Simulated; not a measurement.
The system is GdBi.

```
Bi Gd
1.0
     0.00000    3.19415    3.19415
     3.19415    0.00000    3.19415
     3.19415    3.19415    0.00000
Bi Gd
1 1
Cartesian
  3.1941 3.1941 3.1941
  0.0000 0.0000 0.0000
```

The cell is a database's computed one.

Base run:

```yaml
Program: an electronic-structure code
Functional: PBEsol
Potentials_or_basis: built-in PAW
Cutoff: "420 eV (not typed: the program's choice for these potentials)"
k_mesh: 7 × 7 × 7
Occupations: fermi-dirac, width 0.05 eV
Spin: no spin polarisation
```

Its results: band gap on the k mesh none (metal or under the smearing width); pressure -1.8 GPa.

**Question.** The run is repeated on the same cell with these changes: spin from no spin polarisation to collinear spin, random start. What comes out?

**Answer.** Band gap on the k mesh none (metal or under the smearing width); pressure -2.2 GPa; net moment 6.99 μB per cell; site moments Bi -0.04; Gd +6.95 μB.

Caveats: spin-orbit coupling is left out, which moves the levels of the heavy elements; without U or exact exchange the f levels are misplaced, which can close gaps and shift moments and volumes; the PAW data sets come from PBE, with cores solved anew for the run's functional, which leaves a small shift of forces and pressure.

Time and hardware: of two timed runs behind this (PBEsol single point; inputs of 2 atoms), the shorter needed 1.8 s of wall time and the longer 4.3 s, on 2 threads of Arm Neoverse V1. Launch command: `dft run input.yaml --threads 2 --pin off --max-ram 5632MiB --backend cpu --events-out ev --progress --plain --runs-dir out`. The hosts were shared, and the program was a development build.
